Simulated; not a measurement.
CoPd, 2 atoms in the cell. The structure is trigonal, space group R-3m (No. 166). The conventional cell has a = 2.692 Å, b = 2.692 Å, c = 12.882 Å, α = 90.00°, β = 90.00°, γ = 120.00°. Pd (site symmetry -3m) is surrounded by 6 Co at 2.65 Å and 6 Pd at 2.69 Å. Co (site symmetry -3m) is surrounded by 6 Pd at 2.65 Å and 6 Co at 2.69 Å. The cell comes from a database or a generator and needn't be the stable form of this composition.

```yaml
Program: an electronic-structure code
Task: band structure
Functional: PBEsol
Potentials_or_basis: all-electron LAPW, scalar-relativistic
Cutoff: 280 eV (chosen from the basis error)
Basis_error_allowed: 0.001 eV/atom
k_mesh: 11 × 11 × 11
Occupations: fermi-dirac, width 0.05 eV
Spin: collinear spin, ferromagnetic start
Starting_moments: "[0.0, 2.0] μB"
```

Potentials or basis: all-electron LAPW, scalar-relativistic.

The run is started by

```sh
$ dft run input.yaml --threads 2 --pin off --max-ram 6144MiB --backend cpu --events-out ev --progress --plain --runs-dir out
```

Hardware: 2 threads of Arm Neoverse V1 (shared host).

How long does it take, and how much memory?

Wall time 63 s on 2 threads of Arm Neoverse V1 (shared host), peak memory 0.89 GiB. Counts: scf iterations 14, plane waves 275, k points 146, bands 29.
